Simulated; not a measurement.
**CsO: further runs on the relaxed cell**

An exercise on one series of results from a longer session: the logs are not shown, and one member is left open.

Method: DFT LDA, scalar-relativistic, plane waves, PAW.

2 further runs of the same task are left out: 2 set aside as unsound or not needed.

## The system as given

Symmetry: Immm, No. 71, orthorhombic system. Conventional cell: a = 4.188 Å, b = 6.207 Å, c = 7.299 Å, α = 90.00°, β = 90.00°, γ = 90.00°. Cs (site symmetry mm2) is surrounded by 6 O at 2.86 to 3.00 Å. O (site symmetry m2m) has 1 O at 1.46 Å in its first shell of neighbours.

As a file:

```cif
data_structure
_symmetry_space_group_name_H-M 'Immm'
_symmetry_Int_Tables_number 71
_cell_length_a 4.1878
_cell_length_b 6.2067
_cell_length_c 7.2988
_cell_angle_alpha 90.000
_cell_angle_beta 90.000
_cell_angle_gamma 90.000
_cell_volume 189.72
loop_
_atom_site_label
_atom_site_type_symbol
_atom_site_symmetry_multiplicity
_atom_site_Wyckoff_symbol
_atom_site_fract_x
_atom_site_fract_y
_atom_site_fract_z
_atom_site_occupancy
Cs1 Cs 4 i 0.00000 0.00000 0.25194 1
O1 O 4 g 0.50000 0.11769 0.50000 1
```

This cell was relaxed beforehand with the same method: volume 23.71 Å³/atom, gap on the mesh 1.69 eV.

The first run:

input.yaml reads:

```yaml
crystal:
  lattice:
    - [-2.0939201582, 3.1033592674, 3.6493935059]
    - [2.0939201582, -3.1033592674, 3.6493935059]
    - [2.0939201582, 3.1033592674, -3.6493935059]
  atoms:
    - { symbol: Cs, position: [0.2519378256, 0.2519378256, 0.0] }
    - { symbol: Cs, position: [0.7480621744, 0.7480621744, 0.0] }
    - { symbol: O, position: [0.6176933172, 0.0, 0.6176933172] }
    - { symbol: O, position: [0.3823066828, 0.0, 0.3823066828] }
basis:
  ecutwfc: 420
kpoints:
  mp_grid: { grid: [8, 8, 8] }
  band_path:
    path:
      - [[0.0, 0.0, 0.0], [0.5, 0.5, -0.5], [0.3323036, 0.6676964, -0.3323036]]
      - [[-0.3323036, 0.3323036, 0.3323036], [0.0, 0.0, 0.0], [0.43078514, -0.43078514, 0.43078514]]
      - [[0.56921486, 0.43078514, -0.43078514], [0.5, 0.5, -0.5]]
      - [[0.0, 0.0, 0.0], [0.0, 0.5, 0.0], [0.25, 0.25, 0.25], [0.5, 0.0, 0.0], [0.0, 0.0, 0.0], [0.0, 0.0, 0.5], [0.25, 0.25, 0.25]]
    npoints: 14
hamiltonian:
  xc: lda
scf:
  occupations: { method: gaussian, width: 0.02 }
  n_extra_bands: 10
output:
  forces: true
  stress: true
  eigenvalues: true
  populations: true
  dos: { projected: true, de: 0.02, nscf_kmesh: { grid: [12, 12, 12] } }
  bader: true
```

The run is started by

```console
$ dft run input.yaml --threads 1 --pin off --max-ram 2560MiB --backend cpu --events-out ev --progress --plain --runs-dir out
```

Steps of the session up to this table: Bands, states and charges; Seeking the band edges over the whole zone; Levels beside the edges; The cell scaled to 0.97 of its volume; Volume × 1.03; Volume × 0.94; The cell scaled to 1.06 of its volume.

One of the session's tables, all rows but one given; the rest of the session is left out.

It belongs to the step «Energy against volume». 

```
volume (Å³/atom)  energy above the lowest point (meV/atom)  pressure (GPa)  gap on the mesh (eV)
          22.292                                       9.5            2.31                  1.75
          23.003                                         ?               ?                     ?
          23.714                                       0.0           -0.02                  1.69
          24.426                                       2.1           -0.90                  1.64
          25.137                                       7.9           -1.62                  1.58
```

Q: Estimate the row for volume (Å³/atom) = 23.003 from the others.

Worked estimate for «energy above the lowest point (meV/atom)». A straight line through the neighbours (22.292, 9.5) and (23.714, 0.0) gives 9.5 + (0.0 − 9.5) × (23.003 − 22.292) / (23.714 − 22.292) = 4.8; a parabola fitted to 3 rows on both sides gives 2.5.

As computed: energy above the lowest point (meV/atom): 2.2; pressure (GPa): 1.05; gap on the mesh (eV): 1.76. In «energy above the lowest point (meV/atom)» the line misses by +2.6 and the parabola by +0.3.

Time and hardware: 7 of the runs behind this (inputs of 4 atoms) took 7.1 to 54 s of wall time each (median 44 s), on one thread of Arm Neoverse V2 or Intel Xeon Platinum 8375C (Ice Lake). For example: LDA fixed-volume relaxation (4 runs), 41 to 54 s each; LDA cell relaxation, 45 s; LDA single point, 50 s. This isn't a like-for-like benchmark. The hosts were shared, and the program was a development build.
